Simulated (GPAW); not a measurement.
A run of GPAW 26.7.0 is set up as follows.

The input run.py:

```python
from ase import Atoms
from ase.filters import FrechetCellFilter
from ase.io import write
from ase.optimize import BFGS
from ase.units import GPa
from gpaw import GPAW, PW, setup_paths

setup_paths.insert(0, '.')

atoms = Atoms(['Mn', 'Mn', 'Mn', 'Si'],
              cell=[[0.0, 2.861, 2.861],
                    [2.861, 0.0, 2.861],
                    [2.861, 2.861, 0.0]],
              scaled_positions=[[0.75, 0.75, 0.75],
                                [0.25, 0.25, 0.25],
                                [0.5, 0.5, 0.5],
                                [0.0, 0.0, 0.0]],
              pbc=True)
atoms.set_initial_magnetic_moments([4.0, 4.0, 4.0, 0.0])

calc = GPAW(mode=PW(600),
            xc='PBEsol',
            kpts={'size': (6, 6, 6), 'gamma': True},
            occupations={'name': 'fermi-dirac', 'width': 0.05},
            nbands=44,
            convergence={'density': 1e-05, 'forces': 0.0001},
            maxiter=150,
            txt='gpaw.txt')
atoms.calc = calc
opt = BFGS(FrechetCellFilter(atoms, scalar_pressure=20 * GPa), trajectory='relax.traj', logfile='-')
done = opt.run(fmax=0.02, steps=60)
calc.write('gs.gpw')
write('result.traj', atoms)
print('Converged:', done)
print('Cell:', atoms.cell.cellpar().round(4))
print('Volume:', round(atoms.get_volume(), 4))
print(atoms.get_scaled_positions().round(5))
```

Potentials or basis: PAW data sets generated in the run's folder for this functional, pw.

Launch:

```sh
$ gpaw-setup -f PBEsol Mn Si
$ OMP_NUM_THREADS=1 python run.py
```

Predict the relaxed volume.

10.11 Å³/atom.

What does it give for the site moments?

Mn -0.34, +1.80; Si +0.02 μB.

Estimate the band gap on the k mesh.

none (metal or under the smearing width).

Final structure:
```
Mn Si
1.0
     0.00000    2.72428    2.72428
     2.72428    0.00000    2.72428
     2.72428    2.72428    0.00000
Mn Si
3 1
Cartesian
  4.0864 4.0864 4.0864
  1.3621 1.3621 1.3621
  2.7243 2.7243 2.7243
  0.0000 0.0000 0.0000
```

Caveat: each step starts from the last one's moments, so a moment once lost doesn't come back; the real-space grid changes only in steps as the cell moves.

Cost: the PBEsol cell relaxation behind this (4 atoms in its input) took 5.9 min (wall time) on one thread of Intel Xeon 6975P-C (Granite Rapids). The host was shared with other jobs.
